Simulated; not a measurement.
# A relaxed cell of LiHg against its rivals

Atoms and cell were relaxed at zero pressure (8.7 % in volume from the start). The relaxed cell:

```
Li Hg
1.0
     3.35566    0.00000    0.00000
     0.00000    3.35566    0.00000
     0.00000    0.00000    3.35566
Li Hg
1 1
Direct
  0.50000 0.50000 0.50000
  0.00000 0.00000 0.00000
```

Space group Pm-3m (No. 221); conventional cell a = 3.356 Å, b = 3.356 Å, c = 3.356 Å, α = 90.00°, β = 90.00°, γ = 90.00°.

Method: PBE, PAW datasets, plane waves to 420 eV, 8×8×8 Γ-centred mesh, gaussian occupations of width 0.019 eV. Spin: none; no U, no spin-orbit coupling.

**Question.** Where does it lie against the elements?

**Answer.** -0.370 eV an atom at 0 K against the elements' lowest computed crystals and the free molecules of gases, with no empirical correction.

**Question.** Is it stable against splitting into other phases?

**Answer.** Among the phases that we computed and relaxed alike, the lowest mixture with other formulas is 60 % LiHg₂ + 40 % Li$_{3}$Hg (shares of atoms). The cell lies 124 meV an atom below it, so this formula doesn't split. No lower structure of the same formula is in the table beyond the error of 20 meV, so it is stable at this level.

The start was: a database entry at a slightly scaled volume.

Caveats: differences under 20 meV an atom lie within the error of meshes and cutoff; the relaxation keeps the start's symmetry, so a distorted cell may lie lower; no spin-orbit coupling, which can move compounds of heavy elements by tens of meV.

Run time: the run behind this (2 atoms in its input) needed 9.6 s of wall time on 2 threads of AMD EPYC 7R43 (Zen 3), with a peak memory of 0.37 GiB. The command was `dft run input.yaml --threads 2 --pin off --max-ram 2560MiB --backend cpu --events-out ev --progress --plain --runs-dir out`. The host was shared, and the program was a development build.
